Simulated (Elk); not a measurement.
**PbO2: equation of state with PBE**

The system is PbO2.

```xyz
3
Lattice="0.0000 2.7020 2.7020 2.7020 0.0000 2.7020 2.7020 2.7020 0.0000" Properties=species:S:1:pos:R:3 pbc="T T T"
Pb    0.0000    0.0000    0.0000
O     4.0530    4.0530    4.0530
O     1.3510    1.3510    1.3510
```

The cell comes from a database or a generator and needn't be the stable form of this composition.

| Property | Result |
| --- | --- |
| Program | Elk 11.2.3 (patched build) |
| Task | equation of state |
| Functional | PBE |
| Potentials or basis | APW+lo with extra local orbitals |
| rgkmax | 8 |
| k mesh | 9 × 9 × 9 |
| Occupations | fermi-dirac, width 0.05 eV |
| Spin | no spin polarisation |

```json
{"Equilibrium volume": "13.19 Å³/atom (rough: see the caveat)", "Bulk modulus": "134 GPa (rough)"}
```

Energy against volume, from the lowest point:
```csv
volume (Å³/atom),energy (meV/atom)
12.362,24.32
12.625,10.67
12.888,2.71
13.151,0.00
13.414,1.19
13.677,6.73
13.940,15.91
```

All runs of the series together: 2.3 min on 4 threads of AMD EPYC 9R45 96-Core Processor (Zen 5) (shared host).

Caveat: the basis is too light for moduli. The run has no spin-orbit coupling, so splittings on Pb are missing.
